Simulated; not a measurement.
LiTiTe2 under changes of volume

One of the cells (23.854 Å³/atom); the others are scaled copies at fixed shape and fractional positions:

```
Te Ti Li
1.0
     4.00215    0.00000    0.00000
    -2.00107    3.46596    0.00000
     0.00000    0.00000    6.87855
Te Ti Li
2 1 1
Direct
  0.66667 0.33333 0.76136
  0.33333 0.66667 0.23864
  0.00000 0.00000 0.00000
  0.00000 0.00000 0.50000
```

The cell comes from a database or a generator and needn't be the stable form of this composition.

| Property | Result |
| --- | --- |
| Program | unnamed code |
| Functional | PBE |
| Potentials or basis | built-in PAW |
| Cutoff | 420 eV (not typed: the program's choice for these potentials) |
| k mesh | 8 × 8 × 4 |
| Occupations | fermi-dirac, width 0.05 eV |
| Spin | no spin polarisation |

```csv
volume (Å³/atom),energy over the lowest point (meV/atom),pressure (GPa),largest force (eV/Å)
22.422,?,?,?
22.899,2.30,1.4,0.291
23.376,0.00,0.2,0.159
23.854,1.13,-0.9,0.037
24.331,5.35,-1.9,0.076
24.808,12.33,-2.7,0.181
25.285,21.81,-3.5,0.277
```

Question: What does the run at 22.422 Å³/atom give?

Answer: Energy over the lowest point 8.42 meV/atom; pressure 2.8 GPa; largest force 0.435 eV/Å.

Worked out: A Birch-Murnaghan fit of order 3 (a polynomial in V^(-2/3)) to the other rows has its minimum at 23.45 Å³/atom with B0 = V·E''(V) = 56 GPa and B' = 4.2 at fixed shape and positions, which overstates the stiffness. It gives 8.42 meV/atom at 22.422 Å³/atom, against the run's 8.42, and -dE/dV = 2.7 GPa, against 2.8.

Energies are extrapolated to zero smearing.

Cost: 7 timed runs behind this (PBE single point; inputs of 4 atoms) took 1.9 to 3 s of wall time each (median 2 s), on 2 threads of Arm Neoverse V2. Launch command: `dft run input.yaml --threads 2 --pin off --max-ram 5120MiB --backend cpu --events-out ev --progress --plain --runs-dir out`. The hosts were shared, and the program was a development build.
